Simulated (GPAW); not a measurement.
# YNiC2 (Amm2) in GPAW: settings compared, part 2 of 2

GPAW 26.7.0.

## Step 3: Single point, PBE, collinear spin, ferromagnetic start

File run.py:

```python
from ase.dft.bandgap import bandgap
from ase.io import read, write
from ase.units import GPa
from gpaw import GPAW, PW

atoms = read('POSCAR')
atoms.set_initial_magnetic_moments([0.0, 1.0, 0.0, 0.0])

calc = GPAW(mode=PW(800),
            xc='PBE',
            kpts={'size': (7, 8, 8), 'gamma': True},
            occupations={'name': 'methfessel-paxton', 'order': 0, 'width': 0.013000000000000001},
            nbands=33,
            convergence={'density': 1e-05, 'energy': 1e-05},
            maxiter=150,
            txt='gpaw.txt')
atoms.calc = calc
energy = atoms.get_potential_energy()
forces = atoms.get_forces()
stress = atoms.get_stress()
calc.write('gs.gpw')
write('result.traj', atoms)
print(f'Energy: {energy:.6f} eV')
print('Forces (eV/A):')
print(forces.round(4))
print('Stress (GPa):', (stress / GPa).round(3))
print('Moments:', calc.get_magnetic_moments().round(3))
print('Fermi level:', round(calc.get_fermi_level(), 4), 'eV')
print(f'Gap: {bandgap(calc)[0]:.4f} eV, direct: {bandgap(calc, direct=True)[0]:.4f} eV')
```

File POSCAR:

```
YNiC2
1.0
    3.6105177600      0.0000000000      0.0000000000
    0.0000000000      2.2427958100      2.9912346600
    0.0000000000     -2.2427958100      2.9912346600
Y Ni C
1 1 2
Direct
    0.0000000000      0.0031364700      0.0031364700
    0.5000000000      0.6134320900      0.6134320900
    0.5000000000      0.1505910600      0.4558403800
    0.5000000000      0.4558403800      0.1505910600
```

Potentials or basis: GPAW PAW data sets (gpaw-data 1.2.1), pw.

Started as:

```bash
$ OMP_NUM_THREADS=1 python run.py
```

It converged, with:

* Free energy: -31.8055 eV
* Pressure: 2.6 GPa
* Largest force: 0.112 eV/Å
* Band gap on the k mesh: none (metal or under the smearing width)
* Net moment: 0.00 μB per cell

Forces in eV/Å, atoms in the order of the input:
```
Y    0.000  0.000  0.015
Ni   0.000  0.000  0.112
C    0.000 -0.090 -0.064
C    0.000  0.090 -0.064
```

Stress tensor (GPa, compression positive):
```
-0.02  0.00  0.00
 0.00  4.24  0.00
 0.00  0.00  3.45
```

Levels at points of the mesh, in eV from the Fermi level:
Spin up:
```csv
k point,band 14,band 15,band 16,band 17,band 18,band 19,band 20,band 21
"(0.00, 0.00, 0.00)",-2.74,-2.41,-2.11,-1.27,0.41,0.41,1.79,3.48
"(0.00, 0.50, 0.00)",-2.98,-2.68,-2.11,-1.62,0.15,1.23,2.46,3.47
"(0.00, 0.50, 0.50)",-3.50,-3.25,-2.31,-1.22,1.35,1.68,2.77,3.67
```
Spin down:
```
           k point  band 13  band 14  band 15  band 16  band 17  band 18  band 19  band 20  band 21  band 22
(0.00, 0.00, 0.00)    -3.57    -2.74    -2.41    -2.11    -1.27     0.41     0.41     1.79     3.48     3.64
(0.00, 0.50, 0.00)    -3.99    -2.98    -2.68    -2.11    -1.62     0.15     1.23     2.46     3.47     3.97
(0.00, 0.50, 0.50)    -3.69    -3.50    -3.25    -2.31    -1.22     1.35     1.68     2.77     3.67     4.10
```

Caveat: the stock nickel data set gives pressures a few GPa off other programs.

## Step 4: Single point, LDA, collinear spin, ferromagnetic start

File run.py:

```python
from ase import Atoms
from ase.dft.bandgap import bandgap
from ase.io import write
from ase.units import GPa
from gpaw import GPAW, PW

atoms = Atoms(['Y', 'Ni', 'C', 'C'],
              cell=[[3.61051776, 0.0, 0.0],
                    [0.0, 2.24279581, 2.99123466],
                    [0.0, -2.24279581, 2.99123466]],
              scaled_positions=[[0.0, 0.00313647, 0.00313647],
                                [0.5, 0.61343209, 0.61343209],
                                [0.5, 0.15059106, 0.45584038],
                                [0.5, 0.45584038, 0.15059106]],
              pbc=True)
atoms.set_initial_magnetic_moments([0.0, 2.0, 0.0, 0.0])

calc = GPAW(mode=PW(600),
            xc='LDA',
            kpts={'size': (6, 6, 6), 'gamma': True},
            occupations={'name': 'fermi-dirac', 'width': 0.05},
            nbands=33,
            maxiter=120,
            txt='gpaw.txt')
atoms.calc = calc
energy = atoms.get_potential_energy()
forces = atoms.get_forces()
stress = atoms.get_stress()
calc.write('gs.gpw')
write('result.traj', atoms)
print(f'Energy: {energy:.6f} eV')
print('Forces (eV/A):')
print(forces.round(4))
print('Stress (GPa):', (stress / GPa).round(3))
print('Moments:', calc.get_magnetic_moments().round(3))
print('Fermi level:', round(calc.get_fermi_level(), 4), 'eV')
print(f'Gap: {bandgap(calc)[0]:.4f} eV, direct: {bandgap(calc, direct=True)[0]:.4f} eV')
```

Potentials or basis: the program's PAW data sets (release 1.2.1) made for this functional, pw.

Started as:

```bash
$ OMP_NUM_THREADS=1 python run.py
```

Results (log left out):

* Free energy: -35.6322 eV
* Pressure: -8.3 GPa
* Largest force: 0.098 eV/Å
* Band gap on the k mesh: none (metal or under the smearing width)
* Net moment: 0.00 μB per cell

Forces on the atoms (eV/Å):
```
Y    0.000  0.000  0.015
Ni   0.000  0.000  0.098
C    0.000  0.051 -0.057
C    0.000 -0.051 -0.057
```

Stress tensor (GPa, compression positive):
```
-7.51  0.00  0.00
 0.00 -8.33  0.00
 0.00  0.00 -9.05
```

Levels at points of the mesh, in eV from the Fermi level:
Spin up:
| k point | band 14 | band 15 | band 16 | band 17 | band 18 | band 19 | band 20 | band 21 |
| --- | --- | --- | --- | --- | --- | --- | --- | --- |
| (0.00, 0.00, 0.00) | -2.72 | -2.38 | -2.08 | -1.24 | 0.40 | 0.45 | 1.84 | 3.51 |
| (0.00, 0.50, 0.00) | -2.95 | -2.65 | -2.08 | -1.60 | 0.15 | 1.29 | 2.47 | 3.50 |
| (0.00, 0.50, 0.50) | -3.48 | -3.23 | -2.28 | -1.17 | 1.39 | 1.68 | 2.80 | 3.66 |
| (0.50, 0.00, 0.00) | -2.74 | -2.64 | -1.88 | -0.70 | -0.68 | 0.10 | 1.74 | 3.76 |
| (0.50, 0.50, 0.00) | -2.75 | -2.61 | -1.94 | -1.50 | -1.00 | 2.54 | 2.75 | 4.39 |
| (0.50, 0.50, 0.50) | -3.18 | -2.27 | -1.81 | -1.61 | -0.69 | 1.91 | 4.30 | 4.92 |
Spin down:
```tsv
k point	band 14	band 15	band 16	band 17	band 18	band 19	band 20	band 21
(0.00, 0.00, 0.00)	-2.72	-2.38	-2.08	-1.24	0.40	0.45	1.84	3.51
(0.00, 0.50, 0.00)	-2.95	-2.65	-2.08	-1.60	0.15	1.29	2.47	3.50
(0.00, 0.50, 0.50)	-3.48	-3.23	-2.28	-1.17	1.39	1.68	2.80	3.66
(0.50, 0.00, 0.00)	-2.74	-2.64	-1.88	-0.70	-0.68	0.10	1.74	3.76
(0.50, 0.50, 0.00)	-2.75	-2.61	-1.94	-1.50	-1.00	2.54	2.75	4.39
(0.50, 0.50, 0.50)	-3.18	-2.27	-1.81	-1.61	-0.69	1.91	4.30	4.92
```

Caveat: the cutoff is short for stress and forces, so pressures can be off by a GPa or more; the starting moments collapsed, and a magnetic state may lie lower; the stock nickel data set gives pressures a few GPa off other programs.

## Step 5: Single point, PBEsol, collinear spin, ferromagnetic start

Changes to run.py since step 4:

```diff
@@ -4,3 +4,5 @@
 from ase.units import GPa
-from gpaw import GPAW, PW
+from gpaw import GPAW, PW, setup_paths
+
+setup_paths.insert(0, '.')
 
@@ -18,3 +20,3 @@
 calc = GPAW(mode=PW(600),
-            xc='LDA',
+            xc='PBEsol',
             kpts={'size': (6, 6, 6), 'gamma': True},
```

Potentials or basis: PAW data sets generated in the run's folder for this functional, pw.

Started as:

```bash
$ gpaw-setup -f PBEsol C Ni Y
$ OMP_NUM_THREADS=1 python run.py
```

Results (log left out):

* Free energy: -33.8871 eV
* Pressure: -3.0 GPa
* Largest force: 0.189 eV/Å
* Band gap on the k mesh: none (metal or under the smearing width)
* Net moment: 0.00 μB per cell

Forces in eV/Å, atoms in the order of the input:
```
Y    0.000  0.000  0.008
Ni   0.000  0.000  0.131
C    0.000 -0.176 -0.070
C    0.000  0.176 -0.070
```

Stress tensor (GPa, compression positive):
```
-4.22  0.00  0.00
 0.00 -1.69  0.00
 0.00  0.00 -3.08
```

Levels at points of the mesh, in eV from the Fermi level:
Spin up:
```tsv
k point	band 15	band 16	band 17	band 18	band 19	band 20
(0.00, 0.00, 0.00)	-2.37	-2.08	-1.23	0.42	0.45	1.86
(0.00, 0.50, 0.00)	-2.64	-2.07	-1.59	0.16	1.29	2.49
(0.00, 0.50, 0.50)	-3.22	-2.27	-1.16	1.41	1.70	2.83
(0.50, 0.00, 0.00)	-2.65	-1.85	-0.70	-0.67	0.09	1.74
(0.50, 0.50, 0.00)	-2.63	-1.91	-1.49	-1.00	2.54	2.76
(0.50, 0.50, 0.50)	-2.26	-1.78	-1.61	-0.72	1.91	4.34
```
Spin down:
| k point | band 14 | band 15 | band 16 | band 17 | band 18 | band 19 | band 20 | band 21 |
| --- | --- | --- | --- | --- | --- | --- | --- | --- |
| (0.00, 0.00, 0.00) | -2.70 | -2.37 | -2.08 | -1.23 | 0.42 | 0.45 | 1.86 | 3.53 |
| (0.00, 0.50, 0.00) | -2.94 | -2.64 | -2.07 | -1.59 | 0.16 | 1.29 | 2.49 | 3.52 |
| (0.00, 0.50, 0.50) | -3.47 | -3.22 | -2.27 | -1.16 | 1.41 | 1.70 | 2.83 | 3.70 |
| (0.50, 0.00, 0.00) | -2.73 | -2.65 | -1.85 | -0.70 | -0.67 | 0.09 | 1.74 | 3.79 |
| (0.50, 0.50, 0.00) | -2.73 | -2.63 | -1.91 | -1.49 | -1.00 | 2.54 | 2.76 | 4.43 |
| (0.50, 0.50, 0.50) | -3.17 | -2.26 | -1.78 | -1.61 | -0.72 | 1.91 | 4.34 | 4.95 |

Caveat: the cutoff is short for stress and forces, so pressures can be off by a GPa or more; the starting moments collapsed, and a magnetic state may lie lower; the stock nickel data set gives pressures a few GPa off other programs.
